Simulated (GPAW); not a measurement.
BaTiO3:

```
Ba Ti O
1.0
     3.99980    0.00000    0.00000
     0.00000    3.99980    0.00000
     0.00000    0.00000    4.01800
Ba Ti O
1 1 3
Direct
  0.00000 0.00000 0.00000
  0.50000 0.50000 0.49000
  0.00000 0.50000 0.51700
  0.50000 0.00000 0.51700
  0.50000 0.50000 0.01900
```

- Program: GPAW 26.7.0
- Task: relaxation of cell and atoms
- Functional: PBEsol
- Dispersion: D3(BJ)+ATM
- Potentials or basis: PAW data sets generated in the run's folder for this functional
- Cutoff: 800 eV
- Basis: pw
- k mesh: 5 × 5 × 5
- Occupations: fermi-dirac, width 0.05 eV
- Spin: no spin polarisation

At the start: pressure -5.3 GPa; volume 12.86 Å³/atom.

How do energy, volume and symmetry change on relaxing?

Over 7 steps the energy falls by 6.5 meV/atom and the volume is 12.48 Å³/atom (-3.0 %); space group P4mm (No. 99, to 0.05 Å).

Step by step:
```csv
step,energy change (eV),largest force (eV/Å),pressure (GPa),volume (Å³)
1,0.0000,0.2902,-5.34,64.28
2,-0.0086,0.2188,-4.65,64.05
3,-0.0292,0.2496,-0.30,62.68
4,-0.0305,0.1721,-0.56,62.72
5,-0.0325,0.0285,-0.47,62.59
6,-0.0327,0.0204,-0.11,62.43
7,-0.0327,0.0179,0.03,62.38
```

Final structure:
```
Ba Ti O
1.0
     3.95311    0.00000    0.00000
     0.00000    3.95311    0.00000
     0.00000    0.00000    3.99188
Ba Ti O
1 1 3
Direct
  0.00000 0.00000 0.00151
  0.50000 0.50000 0.48967
  0.00000 0.50000 0.51544
  0.50000 0.00000 0.51544
  0.50000 0.50000 0.02096
```

Caveat: the real-space grid changes only in steps as the cell moves.

Timing: the GPAW run behind this (5 atoms in its input) took 5.4 min on one thread of Arm Neoverse V1. The host was shared with other jobs.
